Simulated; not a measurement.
# MnGa4: magnetic order and moments

One table from this session's results is given with a row withheld; the runs are named, their logs left out.

Computed with an electronic-structure code (DFT PBE, scalar-relativistic, plane waves, PAW, unless a step's input says otherwise).

## The starting structure

Symmetry: Im-3m, No. 229, cubic system. Conventional cell: a = 5.544 Å, b = 5.544 Å, c = 5.544 Å, α = 90.00°, β = 90.00°, γ = 90.00°. Around Mn (site symmetry m-3m) lie 8 Ga at 2.40 Å. Ga (site symmetry -3m) is surrounded by 2 Mn at 2.40 Å.

Coordinates:

```
CELL_PARAMETERS angstrom
-2.77186 2.77186 2.77186
2.77186 -2.77186 2.77186
2.77186 2.77186 -2.77186
ATOMIC_POSITIONS crystal
Mn 0.00000 0.00000 0.00000
Ga 0.00000 0.00000 0.50000
Ga 0.00000 0.50000 0.00000
Ga 0.50000 0.00000 0.00000
Ga 0.50000 0.50000 0.50000
```

Source of the structure: the Materials Project (structure only). It is taken as it stands there.

Set-up of the first run:

input.yaml

```yaml
crystal:
  lattice:
    - [-2.77186439, 2.77186439, 2.77186439]
    - [2.77186439, -2.77186439, 2.77186439]
    - [2.77186439, 2.77186439, -2.77186439]
  atoms:
    - { symbol: Mn, position: [0.0, 0.0, 0.0], spin: 4.0 }
    - { symbol: Ga, position: [0.0, 0.0, 0.5] }
    - { symbol: Ga, position: [0.0, 0.5, 0.0] }
    - { symbol: Ga, position: [0.5, 0.0, 0.0] }
    - { symbol: Ga, position: [0.5, 0.5, 0.5] }
basis:
  ecutwfc: 420
kpoints:
  mp_grid: { grid: [6, 6, 6] }
hamiltonian:
  xc: pbe
scf:
  occupations: { method: gaussian, width: 0.1 }
output:
  forces: true
  stress: true
  eigenvalues: true
  populations: true
magnetization:
  spin_polarized: true
```

Run with:

```sh
> dft run input.yaml --threads 1 --pin off --max-ram 2560MiB --backend cpu --events-out ev --progress --plain --runs-dir out
```

Among the steps run: Quick check of gap, pressure and forces; The base run, for reference; Start: no spin polarisation; Magnetic start: ferromagnetic; Start: large parallel starting moments; Magnetic start: antiferromagnetic, doubled cell, propagation vector (0, 0, 1/2); Magnetic start: antiferromagnetic, doubled cell, propagation vector (1/2, 1/2, 1/2); Start: small parallel starting moments.

One of the session's tables, all rows but one given; the rest of the session is left out.

It belongs to the step «Which state is lowest». 

```
                                                              start  energy above the lowest (meV/atom)  pressure (GPa)
antiferromagnetic, doubled cell, propagation vector (1/2, 1/2, 1/2)                                0.00             3.2
                                                      ferromagnetic                                7.33             2.8
                                    large parallel starting moments                                7.33             2.8
                                    small parallel starting moments                                7.33             2.8
    antiferromagnetic, doubled cell, propagation vector (0, 0, 1/2)                                   ?               ?
                                                            no spin                                14.0             2.5
```

**Question.** Estimate the row for antiferromagnetic, doubled cell, propagation vector (0, 0, 1/2).

The run gave: energy above the lowest (meV/atom): 13.1; pressure (GPa): 2.6. In the column «energy above the lowest (meV/atom)» it lies between small parallel starting moments (7.33) and no spin (14.0).

Time and hardware: 8 of the runs behind this (PBE single point; inputs of 5 to 10 atoms) took 12 s to 2.8 min of wall time each (median 42 s), on one thread of Arm Neoverse V1. The hosts were shared, and the program was a development build.
